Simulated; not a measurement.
**TaO2: convergence and cost**

One table from this session's results is given with a row withheld; the runs are named, their logs left out.

Computed with an electronic-structure code (DFT r2SCAN, scalar-relativistic, plane waves, PAW, unless a step's input says otherwise).

2 further runs of the same task are left out: 2 for a known fault of the program. Runs told in other sessions of the task aren't counted.

## The starting structure

The structure is tetragonal, space group P4_2/mnm (No. 136). Conventional cell: a = 5.007 Å, b = 5.007 Å, c = 2.876 Å, α = 90.00°, β = 90.00°, γ = 90.00°. Ta (site symmetry mmm) has 6 O at 2.02 to 2.09 Å in its first shell of neighbours. O (site symmetry m2m) has 3 Ta at 2.02 to 2.09 Å in its first shell of neighbours.

Coordinates:

```xyz
6
Lattice="5.0071 0.0000 0.0000 0.0000 5.0071 0.0000 0.0000 0.0000 2.8761" Properties=species:S:1:pos:R:3 pbc="T T T"
Ta    0.0000    0.0000    1.4381
Ta    2.5036    2.5036    0.0000
O     3.5787    1.4284    1.4381
O     1.4284    3.5787    1.4381
O     1.0752    1.0752    0.0000
O     3.9320    3.9320    0.0000
```

The structure comes from the Materials Project (structure only); it is used as listed.

## The base run, which the others are set against

Contents of input.yaml:

```yaml
crystal:
  lattice:
    - [5.007146, 0.0, 0.0]
    - [0.0, 5.007146, 0.0]
    - [0.0, 0.0, 2.876101]
  atoms:
    - { symbol: Ta, position: [0.0, 0.0, 0.5] }
    - { symbol: Ta, position: [0.5, 0.5, 0.0] }
    - { symbol: O, position: [0.714724, 0.285276, 0.5] }
    - { symbol: O, position: [0.285276, 0.714724, 0.5] }
    - { symbol: O, position: [0.214724, 0.214724, 0.0] }
    - { symbol: O, position: [0.785276, 0.785276, 0.0] }
basis:
  ecutwfc: 500
kpoints:
  mp_grid: { grid: [8, 8, 12] }
hamiltonian:
  xc: r2scan
scf:
  occupations: { method: gaussian, width: 0.1 }
output:
  forces: true
  stress: true
  eigenvalues: true
  populations: true
  write_density: true
  write_potential: true
  elf: true
  volumetric_format: npy
```

It was run beforehand and gave: -3694.8975 eV/atom at zero smearing, pressure -6.82 GPa, largest force 0.040 eV/Å, no gap on the mesh, in 7 SCF cycles and 69 s.

Set-up of the first run:

Contents of input.yaml:

```yaml
crystal:
  lattice:
    - [5.007146, 0.0, 0.0]
    - [0.0, 5.007146, 0.0]
    - [0.0, 0.0, 2.876101]
  atoms:
    - { symbol: Ta, position: [0.0, 0.0, 0.5] }
    - { symbol: Ta, position: [0.5, 0.5, 0.0] }
    - { symbol: O, position: [0.714724, 0.285276, 0.5] }
    - { symbol: O, position: [0.285276, 0.714724, 0.5] }
    - { symbol: O, position: [0.214724, 0.214724, 0.0] }
    - { symbol: O, position: [0.785276, 0.785276, 0.0] }
basis:
  ecutwfc: 150
kpoints:
  mp_grid: { grid: [8, 8, 12] }
hamiltonian:
  xc: r2scan
scf:
  occupations: { method: gaussian, width: 0.1 }
output:
  forces: true
  stress: true
  eigenvalues: true
```

On the command line:

```
$ dft run input.yaml --threads 1 --pin off --max-ram 2560MiB --backend cpu --events-out ev --progress --plain --runs-dir out
```

Steps of the session up to this table: Plane-wave cutoff set to 150 eV; Plane-wave cutoff set to 200 eV; Plane-wave cutoff: 250 eV; Plane-wave cutoff: 300 eV; Plane-wave cutoff set to 350 eV; Plane-wave cutoff: 380 eV; Plane-wave cutoff: 460 eV; Plane-wave cutoff set to 520 eV; Plane-wave cutoff set to 600 eV; Plane-wave cutoff set to 700 eV; Plane-wave cutoff: 850 eV.

One of the session's tables, all rows but one given; the rest of the session is left out.

It belongs to the step «What the plane-wave cutoff changes». 

```
cutoff (eV)  ΔE (meV/atom)  pressure (GPa)  largest change of a force component (eV/Å)
        150          16104           34.10                                       0.729
        200              ?               ?                                           ?
        250           1168          -10.24                                       0.068
        300            286           -7.26                                       0.004
        350           57.9           -6.85                                       0.001
        380           21.8           -6.85                                       0.000
        460           5.18           -6.82                                       0.000
        500           4.43           -6.82                                       0.001
        520           3.97           -6.82                                       0.001
        600           1.88           -6.84                                       0.000
        700           0.57           -6.86                                       0.000
        850           0.00           -6.86                                       0.000
```

Estimate the missing values for cutoff (eV) = 200.

Worked estimate for «ΔE (meV/atom)». A straight line through the neighbours (150, 16104) and (250, 1168) gives 16104 + (1168 − 16104) × (200 − 150) / (250 − 150) = 8636; a parabola fitted to 3 rows on both sides gives 6441.

As computed: ΔE (meV/atom): 4387; pressure (GPa): -3.77; largest change of a force component (eV/Å): 0.204. In «ΔE (meV/atom)» the line misses by +4249 and the parabola by +2054.

Caveats from the session: The settings are coarse, so take the values as rough. Warnings in the runs' records: cutoff below recommended.

Time and hardware: 12 of the runs behind this (r2SCAN single point; inputs of 6 atoms) took 16 s to 2.1 min of wall time each (median 39 s), on one thread of Intel Xeon at 2.5 GHz (Skylake/Cascade Lake). The hosts were shared, so the times are rough. The program was a development build.
